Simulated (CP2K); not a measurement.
# ReSe2 in CP2K: the effect of functional

The system is ReSe2.

```
Re Se
1.0
     6.60650    0.00000    0.00000
    -3.25054    5.88107    0.00000
    -1.73319   -1.20207    6.38798
Re Se
4 8
Direct
  0.25260 0.69730 0.50570
  0.74740 0.30270 0.49430
  0.69620 0.69800 0.50630
  0.30380 0.30200 0.49370
  0.01070 0.87790 0.29110
  0.98930 0.12210 0.70890
  0.01700 0.63800 0.77800
  0.98300 0.36200 0.22200
  0.51250 0.64000 0.77720
  0.48750 0.36000 0.22280
  0.51070 0.87790 0.29110
  0.48930 0.12210 0.70890
```

Alike in all runs:

| Item | Value |
| --- | --- |
| Program | CP2K 2026.2 |
| Potentials or basis | POTENTIAL_UZH Re GTH-PBE-q15, Se GTH-PBE-q6; DZVP-MOLOPT-PBE-GTH basis |
| Density cutoff | 9184 eV |
| k mesh | 4 × 4 × 3 |
| Occupations | fermi-dirac, width 0.05 eV |
| Spin | no spin polarisation |

Task: One run gave: gap on the mesh 0.68 eV; pressure 3.5 GPa; largest force 3.02 eV/Å. Which functional did it use?
A. PBEsol
B. rev-vdW-DF2
C. WC
D. TPSS
E. LDA

Result: E.

| functional | gap on the mesh (eV) | pressure (GPa) | largest force (eV/Å) |
| --- | --- | --- | --- |
| LDA | 0.68 | 3.5 | 3.02 |
| PBEsol | 0.70 | 4.6 | 3.04 |
| WC | 0.70 | 5.2 | 3.11 |
| revPBE | 0.73 | 9.3 | 3.16 |
| rev-vdW-DF2 | 0.72 | 7.5 | 3.41 |
| TPSS | 0.75 | 7.8 | 3.37 |

Caveats: the potentials were made for another functional, which shifts forces and pressure; spin-orbit coupling is left out, which moves the levels of the heavy elements; the basis of atomic orbitals isn't converged, which shifts pressures, moduli and gaps; an odd mesh through Γ misses points on the zone boundary, where band edges often lie (some runs).

Runs at the PBE level aren't shown here.

Wall time of the runs with 12 atoms in the input: LDA band structure, 96 s; PBEsol band structure, 1.7 min; WC single point, 1.7 min; revPBE single point, 1.8 min; rev-vdW-DF2 single point, 2 min; TPSS band structure, 4.7 min. They ran on one thread of Arm Neoverse V2. Launch command of the longest: `OMP_NUM_THREADS=1 cp2k.psmp -i rese2_bands.inp -o rese2_bands.out`. The times give a sense of scale, and aren't a controlled comparison. The hosts were shared with other jobs.
